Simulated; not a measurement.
Here is a calculation.

Contents of input.yaml:

```yaml
crystal:
  lattice:
    - [0.0, 2.7255, 2.7255]
    - [2.7255, 0.0, 2.7255]
    - [2.7255, 2.7255, 0.0]
  atoms:
    - { symbol: P, position: [0.75, 0.75, 0.75] }
    - { symbol: Al, position: [0.0, 0.0, 0.0] }
kpoints:
  mp_grid: { grid: [6, 6, 6] }
scf:
  occupations: { method: fermi_dirac, width: 0.05 }
hamiltonian:
  xc: hse06
  pseudopotentials: { kind: all_electron, datasets: crystal }
output:
  forces: true
  stress: true
```

Potentials or basis: all-electron PAW datasets made for the crystal.

The run is started by

```sh
$ dft run input.yaml --threads 1 --pin off --max-ram 3072MiB --backend cpu --events-out ev --progress --plain --runs-dir out
```

**Question.** Predict the band gap on the k mesh.

**Answer.** 2.26 eV, indirect (least direct gap 4.29 eV).

**Question.** What does it give for the pressure?

**Answer.** 1.3 GPa.

**What was measured.**

From a printed reference work, data compilation, for a bulk crystal of AlP at 4.2 K: band gap 2.505 eV (indirect).

Against the measured gap of AlP, 2.505 eV (indirect; 4.2 K; a printed reference work, data compilation), the calculated 2.26 eV is off by -0.25 eV. The value is that of HSE06 on a finite k mesh, which can miss the band edges, without temperature or zero-point motion.

Run time: a run of the HSE06 single point behind this (2 atoms in its input) took 98 s on one thread of Arm Neoverse V2, with a peak memory of 0.65 GiB. The host was shared, so the time is rough. The program was a development build.
